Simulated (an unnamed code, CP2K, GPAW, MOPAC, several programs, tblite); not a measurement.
## What each method gives for SrCd2As2 (P-3m1)

SrCd2As2 (P-3m1) from a database structure, relaxed with r2SCAN in the unnamed code, was computed with several methods. Space group P-3m1 (No. 164), trigonal; conventional cell a = 4.478 Å, c = 7.448 Å, 25.87 Å³ an atom. Around Sr lie 6 As at 3.19 Å; around Cd lie 4 As at 2.73–2.84 Å; around As lie 4 Cd at 2.73–2.84 Å and 3 Sr at 3.19 Å. The values are computed, spin-unpolarised, and not measurements.

```cif
data_structure
_symmetry_space_group_name_H-M 'P 1'
_symmetry_Int_Tables_number 1
_cell_length_a 4.4778
_cell_length_b 4.4778
_cell_length_c 7.4483
_cell_angle_alpha 90.000
_cell_angle_beta 90.000
_cell_angle_gamma 120.000
_cell_volume 129.34
loop_
_atom_site_label
_atom_site_type_symbol
_atom_site_fract_x
_atom_site_fract_y
_atom_site_fract_z
_atom_site_occupancy
Sr1 Sr 0.00000 0.00000 0.00000 1
Cd1 Cd 0.33333 0.66667 0.63193 1
Cd2 Cd 0.66667 0.33333 0.36807 1
As1 As 0.66667 0.33333 0.74882 1
As2 As 0.33333 0.66667 0.25118 1
```

Gaps and times are for a single point on this cell; volume and bulk modulus come from each method's own relaxation or energy curve at fixed shape, which is too stiff where a cell has free coordinates or axes. Times are rough, from shared hosts (Arm Neoverse V2), and each method has its own mesh and cell size. A dagger marks a closed or tiny gap in a crystal that DFT finds insulating: a failure of the method or a wrong SCF state. A double dagger marks a value from a curve with shape and coordinates held. PM7 (MOPAC) and PM6 (MOPAC): levels, charges or heat of formation failed a check of plausibility, so no values are given. A star marks a curve whose lowest point is an end point. PM6 (MOPAC), PM7 (MOPAC), GFN1-xTB (tblite), GFN2-xTB (tblite) treat a cluster of cells at its zone centre, which samples few k points: where these miss a band edge, the gap comes out too large for that reason alone. Gaps from k meshes are read at a limited set of points (mesh, symmetry points, PBE's band edges), so each method's own least gap may be somewhat smaller. xTB and the PM methods were fitted mostly to molecules, and can miss a solid's gap by electronvolts. Minimal bases can be far off for gaps. GLLB-SC's gap includes the derivative discontinuity. d marks a direct gap, i an indirect one (no mark: not told apart), a dash a value that wasn't computed or didn't pass its checks.

```
                          method              kind  gap (eV)  own volume (Å³/atom)  bulk modulus (GPa)  atoms computed  processor time
light PBE (260 eV, its own mesh)  light plane-wave    0.18 d                     –                   –               5           2.8 s
               GFN1-xTB (tblite)     tight binding      0.23                     –                   –              90               –
                             PBE         semilocal    0.18 d                 26.43                 50‡               5           8.3 s
               GFN2-xTB (tblite)     tight binding     0.00†                     –                   –              90               –
                  PBE/SZV (CP2K)       small basis    0.05 d               28.27*‡                   –               5               –
                     PM7 (MOPAC)    semi-empirical         –                     –                   –              90               –
                          r2SCAN         semilocal    0.67 d                 25.87                 56‡               5            20 s
                 PBE/DZVP (CP2K)       small basis    0.20 d                26.80‡                 49‡               5               –
                  GLLB-SC (GPAW)   model potential      0.76                     –                   –               5               –
                     PM6 (MOPAC)    semi-empirical         –                     –                   –              90               –
```

Against r2SCAN (0.67 eV) and with closed or daggered gaps left aside, the nearest gap at the points sampled is that of GLLB-SC (GPAW) (+0.09 eV) and the farthest that of PBE/SZV (CP2K) (-0.62 eV). r2SCAN is only a yardstick of convenience: semilocal gaps usually lie below measured ones, which GLLB-SC and hybrids aim to mend.

Volumes against r2SCAN's: PBE +2.2 %.

The runs are scalar-relativistic, without spin-orbit coupling.
